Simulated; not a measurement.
Crystal: B2W.

```
W B
1.0
     3.02000    0.00000    0.00000
    -1.51000    2.61540    0.00000
     0.00000    0.00000    3.05000
W B
1 2
Direct
  0.00000 0.00000 0.00000
  0.66667 0.33333 0.50000
  0.33333 0.66667 0.50000
```

* Program: an electronic-structure code
* Task: relaxation of cell and atoms
* Functional: BLYP
* Dispersion: D4
* Potentials or basis: built-in PAW
* Cutoff: 420 eV (not typed: the program's choice for these potentials)
* k mesh: 10 × 10 × 9
* Occupations: fermi-dirac, width 0.05 eV
* Spin: no spin polarisation

At the start: volume 8.03 Å³/atom.

Task: Where does the relaxation end?

Result: It ends after 9 steps and the volume is 8.70 Å³/atom (+8.3 %); space group P6/mmm (No. 191, to 0.05 Å).

Step by step:
| step | energy change (eV) | largest force (eV/Å) | volume (Å³) |
| --- | --- | --- | --- |
| 1 | 0.0000 | 0.0000 | 24.09 |
| 2 | -0.2098 | 0.0000 | 25.65 |
| 3 | -0.2537 | 0.0000 | 26.04 |
| 4 | -0.2649 | 0.0000 | 26.01 |
| 5 | -0.2688 | 0.0000 | 26.09 |
| 6 | -0.2689 | 0.0000 | 26.07 |
| 7 | -0.2763 | 0.0000 | 26.07 |
| 8 | -0.2764 | 0.0000 | 26.10 |
| 9 | -0.2764 | 0.0000 | 26.10 |

Final structure:
```
CELL_PARAMETERS angstrom
2.98299 0.00000 0.00000
-1.49150 2.58335 0.00000
0.00000 0.00000 3.38690
ATOMIC_POSITIONS crystal
W 0.00000 0.00000 0.00000
B 0.66667 0.33333 0.50000
B 0.33333 0.66667 0.50000
```

Caveat: the plane-wave basis is chosen anew once the cell has moved, so the energies of steps on either side of that aren't comparable; pairwise dispersion overbinds metals, which lowers pressure and volume; the PAW data sets come from PBE, with cores solved anew for the run's functional, which leaves a small shift of forces and pressure.

Run time: a run of the BLYP+D4 cell relaxation behind this (3 atoms in its input) took 19 s of wall time on one thread of Intel Xeon at 2.3 GHz, with a peak memory of 0.35 GiB. The command was `dft run input.yaml --threads 1 --pin off --max-ram 3584MiB --backend cpu --events-out ev --progress --plain --runs-dir out`. The host was shared, and the program was a development build.
